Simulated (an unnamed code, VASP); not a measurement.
**ZnSe: VASP beside the unnamed code**

```xyz
2
Lattice="0.0000 2.8324 2.8324 2.8324 0.0000 2.8324 2.8324 2.8324 0.0000" Properties=species:S:1:pos:R:3 pbc="T T T"
Zn    0.0000    0.0000    0.0000
Se    1.4162    1.4162    1.4162
```

The cell is a database's computed one.

Alike in both runs: task relaxation of cell and atoms; functional LDA; k mesh 8 × 8 × 8; occupations gaussian, width 0.02 eV; no spin polarisation.

```csv
,VASP,unnamed code
version,VASP 6.6.1,unnamed code
potentials or method,"VASP PAW LDA potentials, release 64 (Zn, Se)","scalar-relativistic, plane waves, PAW"
plane-wave cutoff (eV),600,420
valence electrons in the cell,18,28
```

```csv
,VASP,unnamed code,unnamed code less VASP
"gap on the k mesh at the Fermi level, each at its own relaxed structure (eV)",1.27,1.25,-0.020
relaxed volume (Å³/atom),21.68,21.57,-0.105
relaxed cell length with the largest relative difference (Å),3.943,3.937,-0.0063
energy change over the relaxation (meV/atom),-10,-13,-2.1
```

The two sets of potentials don't hold the same shells in valence.

Cost of the runs:

|  | VASP | unnamed code |
| --- | --- | --- |
| wall time | not given | 3.2 s |
| run on | 1 core | 4 threads |
| processor | Intel Xeon Platinum 8375C (Ice Lake) | Intel Xeon 6975P-C (Granite Rapids) |
| launch command | `mpirun -np 1 vasp_std > vasp.out` | `dft run input.yaml --threads 4 --pin off --max-ram 8192MiB --backend cpu --events-out ev --progress --plain --runs-dir out` |

Each time is that of a single run on a host shared with other jobs, which can slow it. The unnamed code's time covers its whole relaxation, of 5 steps. The unnamed code was a development build.
